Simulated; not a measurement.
# A free layer of TaS2

An exercise on one series of results from a longer session: the logs are not shown, and one member is left open.

Computed with an electronic-structure code (DFT PBE+D3(BJ), scalar-relativistic, plane waves, PAW, unless a step's input says otherwise).

3 further runs of the same task are left out: 3 set aside as unsound or not needed.

### The structure to begin with

Symmetry: P-3m1, No. 164, trigonal system. Conventional cell: a = 3.344 Å, b = 3.344 Å, c = 32.180 Å, α = 90.00°, β = 90.00°, γ = 120.00°. S (site symmetry 3m) has 3 Ta at 2.47 Å as nearest neighbours. Around Ta (site symmetry -3m) lie 6 S at 2.47 Å.

Structure file:

```cif
data_structure
_symmetry_space_group_name_H-M 'P 1'
_symmetry_Int_Tables_number 1
_cell_length_a 3.3435
_cell_length_b 3.3435
_cell_length_c 32.1803
_cell_angle_alpha 90.000
_cell_angle_beta 90.000
_cell_angle_gamma 120.000
_cell_volume 311.55
loop_
_atom_site_label
_atom_site_type_symbol
_atom_site_fract_x
_atom_site_fract_y
_atom_site_fract_z
_atom_site_occupancy
S1 S 0.66667 0.33333 0.45207 1
Ta1 Ta 0.00000 0.00000 0.50000 1
S2 S 0.33333 0.66667 0.54793 1
```

The sheet was relaxed beforehand at this level: -11740.3388 eV a cell, work function 5.08 eV.

Set-up of the first run:

The input, input.yaml:

```yaml
crystal:
  lattice:
    - [3.3435339187, 0.0, 0.0]
    - [-1.6717669593, 2.9534970182, 0.0]
    - [0.0, 0.0, 32.1803051422]
  atoms:
    - { symbol: S, position: [0.6666666667, 0.3333333333, 0.4520651206] }
    - { symbol: Ta, position: [0.0, 0.0, 0.5] }
    - { symbol: S, position: [0.3333333333, 0.6666666667, 0.5479348794] }
  periodic: [true, true, false]
basis:
  ecutwfc: 420
kpoints:
  mp_grid: { grid: [15, 15, 1] }
  band_path:
    path:
      - [0, 0, 0]
      - [0.5, 0, 0]
      - [0.333333333333, 0.333333333333, 0]
      - [0, 0, 0]
    npoints: 8
hamiltonian:
  xc: pbe
  dispersion: d3bj
scf:
  occupations: { method: gaussian, width: 0.1 }
output:
  forces: true
  stress: true
  eigenvalues: true
relax:
  adjacent_minimum: "off"
  f_tol: 0.01
  max_steps: 40
```

Among the steps run: Strain along y, x held: +2 %; -2 % Strain along y, x held; +5 % Strain along y, x held.

One table of the session follows, with a row left open; its other results are not shown here.

It belongs to the step «The sheet under strain along y, x held». 

| strain (%) | energy (meV/cell) | thickness (Å) |
| --- | --- | --- |
| -2 | 13.4 | 3.112 |
| 0 | 0.0 | 3.085 |
| +2 | ? | ? |
| +5 | 70.6 | 3.012 |

**Question.** Estimate the row for strain (%) = +2.

Worked estimate for «energy (meV/cell)». A straight line through the neighbours (0, 0.0) and (5, 70.6) gives 0.0 + (70.6 − 0.0) × (2 − 0) / (5 − 0) = 28.2; a parabola fitted to 3 rows on both sides gives 10.4.

The run gave: energy (meV/cell): 12.5; thickness (Å): 3.055. In «energy (meV/cell)» the line misses by +15.7 and the parabola by -2.1.

Limits of these values: The final runs have no spin polarisation, so no magnetic state was tried and one may lie lower. Warnings in the runs' records: stress scf threshold loose.

Wall times with 3 atoms in the input, where recorded: PBE+D3(BJ) single point (4 runs), 24 to 25 s each; PBE+D3(BJ) cell relaxation (2 runs), 29 to 37 s each; PBE+D3(BJ) relaxation (3 runs), 70 s to 1.7 min each. They ran on one thread of Arm Neoverse V2 (where recorded). Each time covers all that its run computed. Some hosts were shared, and the program was a development build.
